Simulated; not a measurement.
Input of a run:

Contents of input.yaml:

```yaml
crystal:
  lattice:
    - [0.0, 2.8855, 2.8855]
    - [2.8855, 0.0, 2.8855]
    - [2.8855, 2.8855, 0.0]
  atoms:
    - { symbol: Gd, position: [0.004736, -0.008646, 0.004662], spin: 7.0 }
    - { symbol: Se, position: [0.500321, 0.499967, 0.502851] }
hamiltonian:
  xc: pbe
  pseudopotentials: { kind: paw }
magnetization:
  spin_polarized: true
kpoints:
  mp_grid: { grid: [8, 8, 8] }
scf:
  occupations: { method: fermi_dirac, width: 0.05 }
output:
  forces: true
  stress: true
  eigenvalues: true
```

Potentials or basis: built-in PAW.

Launch:

```console
$ dft run input.yaml --threads 2 --pin off --max-ram 5120MiB --backend cpu --events-out ev --progress --plain --runs-dir out
```

Problem. Predict the net moment.

Solution. 6.75 μB per cell.

Problem. What does it give for the band gap on the k mesh?

Solution. None (metal or under the smearing width).

Forces on the atoms (eV/Å):
```
Gd   0.142 -0.130  0.087
Se  -0.142  0.130 -0.087
```

Caveat: spin-orbit coupling is left out, which moves the levels of the heavy elements; a cell with one magnetic atom can't hold antiferromagnetic order, which such compounds often take; without U or exact exchange the f levels are misplaced, which can shift volumes. The state reached can hang on the start; a lower one may exist.

The PBE single point behind this (2 atoms in its input) took 51 s of wall time on 2 threads of Arm Neoverse V1, with a peak memory of 0.82 GiB. The host was shared, so the time is rough. The program was a development build.
